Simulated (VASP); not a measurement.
Runs of VASP 6.6.1 on TePd. It takes space group P6_3/mmc (No. 194, hexagonal). Conventional cell: a = 4.159 Å, b = 4.159 Å, c = 5.612 Å, α = 90.00°, β = 90.00°, γ = 120.00°. Te (site symmetry -6m2) has 6 Pd at 2.78 Å as nearest neighbours. Pd (site symmetry -3m) has 6 Te at 2.78 Å and 2 Pd at 2.81 Å as nearest neighbours. 

```csv
task,level,potentials or basis,spin,cell,cutoff (eV),k mesh for the DOS,occupations for the DOS,pressure (GPa)
band structure,r2SCAN,"VASP PAW PBE potentials, release 64 (Te, Pd)",off,"P6_3/mmc, 21.01 Å³/atom",520,-,-,4.0
band structure,LDA,"VASP PAW LDA potentials, release 64 (Te, Pd)",off,"P6_3/mmc, 21.01 Å³/atom",520,-,-,(a)
relaxation of cell and atoms,PBEsol,"VASP PAW PBE potentials, release 64 (Te, Pd)",off,relaxed,600,-,-,0.0
band structure,PBEsol,"VASP PAW PBE potentials, release 64 (Te, Pd)",off,"P6_3/mmc, 21.01 Å³/atom",520,-,-,0.0
band structure,PBEsol,"VASP PAW PBE potentials, release 64 (Te, Pd)","SOC, no magnetisation","P6_3/mmc, 21.01 Å³/atom",520,-,-,0.1
```

Alike in all rows: k mesh 12 × 12 × 7; smearing methfessel-paxton 0.1 eV.

**Question.** Estimate the missing entries.

**Answer.** (a) -2.5.

Caveats: the PAW data sets were made with another functional, which shifts forces and pressure a little (some runs).

Wall time of the runs with 4 atoms in the input: LDA band structure, 45 s; PBEsol band structure, 48 s; PBEsol cell relaxation, 98 s; r2SCAN band structure, 3.1 min; PBEsol band structure with spin-orbit coupling, 4.6 min. They ran on 4 MPI ranks of Intel Xeon Platinum 8559C (Emerald Rapids). This isn't a like-for-like benchmark. The hosts were shared with other jobs, which can slow a run.
